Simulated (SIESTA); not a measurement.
The system is TiNi.

```xyz
4
Lattice="2.7999 0.0000 0.0000 -0.0013 4.1711 0.0000 -0.4519 -0.0091 4.6491" Properties=species:S:1:pos:R:3 pbc="T T T"
Ni   -0.0221    1.0389    0.8278
Ni    2.3688    3.1231    3.8213
Ti    1.4496    3.1238    1.3404
Ti    0.8971    1.0382    3.3086
```

The cell is a database's computed one.

```yaml
Program: SIESTA 5.4.2
Task: single point
Functional: PBEsol
Potentials_or_basis: PseudoDojo 0.4 standard (PBEsol files)
Basis: DZP (energy shift 0.003 Ry; two zetas on semicore shells)
Grid_cutoff: 800 Ry
Energy_shift: 0.003 Ry
k_mesh: 10 × 7 × 6
Occupations: fermi-dirac, width 0.05 eV
Spin: collinear spin, ferromagnetic start
Starting_moments: "[1.0, 1.0, 1.0, 1.0] μB"
```

On this cell: pressure -7.4 GPa; largest force 0.230 eV/Å; net moment 0.00 μB per cell; band gap on the k mesh none (metal or under the smearing width).

The same run follows on a disturbed copy (atoms moved at random, drawn with an rms of 0.05 Å):

```
Ni Ti
1.0
     2.79989    0.00000    0.00000
    -0.00131    4.17109    0.00000
    -0.45186   -0.00906    4.64906
Ni Ti
2 2
Direct
  0.03204 0.24709 0.17730
  0.98556 0.74437 0.81839
  0.58363 0.75016 0.28868
  0.43451 0.24045 0.71939
```

Task: What changes?

Result: The energy (extrapolated to zero smearing) moves by +1.0 meV/atom; pressure -7.0 GPa; largest force 0.344 eV/Å; net moment 0.00 μB per cell; band gap on the k mesh none (metal or under the smearing width).

Forces on the atoms (eV/Å):
```
Ni   0.076  0.018 -0.116
Ni  -0.080 -0.039  0.332
Ti  -0.074 -0.162 -0.122
Ti   0.078  0.182 -0.096
```

Stress tensor (GPa, compression positive):
```
-5.89 -0.05 -1.27
-0.05 -7.63  0.07
-1.27  0.07 -7.60
```

Caveats: short orbitals over semicore shells can move pressures by several GPa; the basis of atomic orbitals isn't converged, which shifts pressures, moduli and gaps.

Cost: of two timed runs behind this (PBEsol single point; inputs of 4 atoms), the shorter took 5.9 min of wall time and the longer 6.1 min, on one thread of Arm Neoverse V2. Launch command: `siesta TiNi.fdf > TiNi.out 2>&1`. The hosts were shared with other jobs, which can slow a run.
